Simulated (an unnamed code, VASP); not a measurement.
Two plane-wave programs on SrBi3

```xyz
4
Lattice="5.0522 0.0000 0.0000 0.0000 5.0522 0.0000 0.0000 0.0000 5.0522" Properties=species:S:1:pos:R:3 pbc="T T T"
Sr    0.0000    0.0000    0.0000
Bi    2.5261    2.5261    0.0000
Bi    2.5261    0.0000    2.5261
Bi    0.0000    2.5261    2.5261
```

Alike in both runs: task single point; functional PBE; dispersion D3(BJ); k mesh 4 × 4 × 4; occupations gaussian, width 0.1 eV; no spin polarisation.

|  | VASP | unnamed code |
| --- | --- | --- |
| version | VASP 6.6.1 | unnamed code |
| potentials or method | VASP PAW PBE potentials, release 64 (Sr_sv, Bi_d) | scalar-relativistic, plane waves, PAW |
| plane-wave cutoff (eV) | 520 | 420 |
| valence electrons in the cell | 55 | 55 |

|  | VASP | unnamed code | unnamed code less VASP |
| --- | --- | --- | --- |
| gap on the k mesh at the Fermi level (eV) | none | none | - |
| pressure (GPa) | -1.7 | -1.7 | 0.00 |

A gap of «none» marks a metal or a gap that the smearing closes.

Caveats: spin-orbit coupling is left out, which moves the levels of the heavy elements; pairwise dispersion overbinds metals, which lowers pressure and volume.

Run times:

|  | VASP | unnamed code |
| --- | --- | --- |
| wall time | not given | 2.7 s |
| run on | 1 core | 1 thread |
| processor | Intel Xeon Platinum 8375C (Ice Lake) | Arm Neoverse V1 |
| launch command | `mpirun -np 1 vasp_std > vasp.out` | `dft run input.yaml --threads 1 --pin off --max-ram 2048MiB --backend cpu --events-out ev --progress --plain --runs-dir out` |

Each run was timed once on a host shared with other jobs, which can slow it. A run may also have computed things that aren't shown. The unnamed code was a development build.
